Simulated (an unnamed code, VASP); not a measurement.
One calculation of InAs, two programs

File run.py:

```python
from ase import Atoms
from ase.calculators.vasp import Vasp
from ase.dft.dos import DOS

atoms = Atoms(
    ['In', 'As'],
    cell=[[0.0, 3.018, 3.018], [3.018, 0.0, 3.018], [3.018, 3.018, 0.0]],
    scaled_positions=[[0.0, 0.0, 0.0], [0.75, 0.75, 0.75]],
    pbc=True,
)
calc = Vasp(
    directory='calc',
    xc='rpbe',
    pp='PBE',
    setups='recommended',
    pp_version='54',
    prec='Accurate',
    encut=520,
    ediff=1e-07,
    ismear=-1,
    sigma=0.1,
    lreal=False,
    lasph=True,
    nelm=60,
    algo='Normal',
    isif=2,
    lwave=False,
    lcharg=False,
    ivdw=12,
    lorbit=10,
    kpts=[8, 8, 8],
    gamma=True,
)
atoms.calc = calc

print('energy (eV):', atoms.get_potential_energy())
print('free energy (eV):', atoms.get_potential_energy(force_consistent=True))
print('forces (eV/A):')
print(atoms.get_forces())
print('stress (eV/A^3, Voigt):', atoms.get_stress())
print('Fermi level (eV):', calc.get_fermi_level())
dos = DOS(calc, width=0.1, window=(-10, 10), npts=301)
print('E - E_F (eV), DOS (1/eV)')
for e, g in zip(dos.get_energies(), dos.get_dos()):
    print(f'{e:8.3f} {g:10.4f}')
```

Contents of input.yaml:

```yaml
crystal:
  lattice:
    - [0.0, 3.018, 3.018]
    - [3.018, 0.0, 3.018]
    - [3.018, 3.018, 0.0]
  atoms:
    - { symbol: In, position: [0.0, 0.0, 0.0] }
    - { symbol: As, position: [0.75, 0.75, 0.75] }
hamiltonian:
  xc: rpbe
  pseudopotentials: { kind: paw }
  dispersion: d3bj
kpoints:
  mp_grid: { grid: [8, 8, 8] }
scf:
  occupations: { method: fermi_dirac, width: 0.1 }
  n_extra_bands: 6
output:
  forces: true
  stress: true
  eigenvalues: true
  dos: { projected: false, de: 0.05, nscf_kmesh: { grid: [12, 12, 12] } }
  write_density: true
  write_potential: true
  elf: true
  volumetric_format: npy
```

Alike in both runs: task density of states; functional RPBE; dispersion D3(BJ); k mesh 8 × 8 × 8; occupations fermi-dirac, width 0.1 eV; no spin polarisation.

|  | VASP | unnamed code |
| --- | --- | --- |
| version | VASP 6.6.1 | unnamed code |
| potentials or method | VASP PAW PBE potentials, release 54 (In_d, As) | unnamed-code PAW |
| plane-wave cutoff (eV) | 520 | 420 |
| valence electrons in the cell | 18 | 28 |

|  | VASP | unnamed code | unnamed code less VASP |
| --- | --- | --- | --- |
| gap on the k mesh at the Fermi level (eV) | none | none | - |
| pressure (GPa) | -3.8 | -3.9 | -0.07 |
| dispersion energy (meV/atom) | -1516.6 | -1516.7 | -0.07 |

A gap of «none» marks a metal or a gap that the smearing closes. The two sets of potentials don't hold the same shells in valence.

Caveats: pairwise dispersion overbinds metals, which lowers pressure and volume; this crystal is a semiconductor, whose small gap the functional closes, so the metal is an error of the method; the PAW data sets were made with another functional, which shifts forces and pressure a little (VASP); the PAW data sets come from PBE, with cores solved anew for the run's functional, which leaves a small shift of forces and pressure (unnamed code); the density of states is complete only up to the lowest level of the last band computed (unnamed code).

Cost of the runs:

|  | VASP | unnamed code |
| --- | --- | --- |
| wall time | not given | 13 s |
| run on | 1 core | 2 threads |
| processor | Intel Xeon Platinum 8488C (Sapphire Rapids) | Intel Xeon at 2.7 GHz |
| launch command | `python run.py` | `dft run input.yaml --threads 2 --pin off --max-ram 5632MiB --backend cpu --events-out ev --progress --plain --runs-dir out` |

Each run was timed once on a host shared with other jobs, which can slow it. A run may also have computed things that aren't shown. The unnamed code was a development build. These times show the scale of the cost.
